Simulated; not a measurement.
Method: DFT PBE, scalar-relativistic, plane waves, PAW. All cells share a 420 eV cutoff and Γ-centred k meshes spaced at most about 0.3 Å⁻¹ (about 0.25 or finer for metals, 2π included). No spin polarisation.

Each guess is relaxed in cell and atoms at zero pressure, on a coarse mesh first where it starts far from rest and then on a converged one. The steps can't lower the symmetry of the start, but it can rise. Energies are static (0 K, no zero-point motion).

Two unrelaxed guesses for HfSi:

A.

```
CELL_PARAMETERS angstrom
0.00000 2.41587 2.41587
2.41587 0.00000 2.41587
2.41587 2.41587 0.00000
ATOMIC_POSITIONS crystal
Hf 0.50000 0.50000 0.50000
Si 0.00000 0.00000 0.00000
```

B.

```
CELL_PARAMETERS angstrom
3.82766 0.00000 0.00000
0.00000 3.82766 0.00000
0.00000 0.00000 8.54098
ATOMIC_POSITIONS crystal
Hf 0.00000 0.00000 0.64839
Hf 0.00000 0.00000 0.35161
Hf 0.50000 0.50000 0.00000
Si 0.50000 0.00000 0.50000
Si 0.00000 0.50000 0.50000
Si 0.00000 0.00000 0.00000
```

Question: Do they relax into the same structure? If not, which is lower?

Answer: No. A ends lower, by 0.41 eV/atom. A: Fm-3m at 14.1 Å³/atom → Fm-3m (rock salt type) at 19.2 Å³/atom; B: P4/mmm at 20.9 Å³/atom → P4/mmm at 20.4 Å³/atom. Counting Si atoms around Hf (those within 1.25 times the shortest such distance or 1.15 times the sum of covalent radii; a slash parts the counts of unlike sites), the end of A has Hf 6 and the end of B has Hf 4/5. End of A. Conventional cell: a = 5.355 Å. Hf is surrounded by 6 Si at 2.68 Å; Si has 6 Hf at 2.68 Å. End of B. Conventional cell: a = 3.657 Å, c = 9.170 Å. Around Hf on a site of symmetry 4mm lie 5 Si at 2.62–2.68 Å; around Hf on a site of symmetry 4/mmm lie 4 Si at 2.59 Å; Si on a site of symmetry mmm is surrounded by 4 Si at 2.59 Å and 4 Hf at 2.68 Å; 1 more site not described.

Ends held by symmetry can be saddle points. Neither end is the lowest form computed: that has the FeB type, space group Pnma (No. 62), is reached from a cell as deposited in COD and lies 251 meV/atom below the better end. These runs have no spin–orbit coupling, which can matter for Hf. Some candidate types were left out of the draw beforehand, so a known form may be missing.
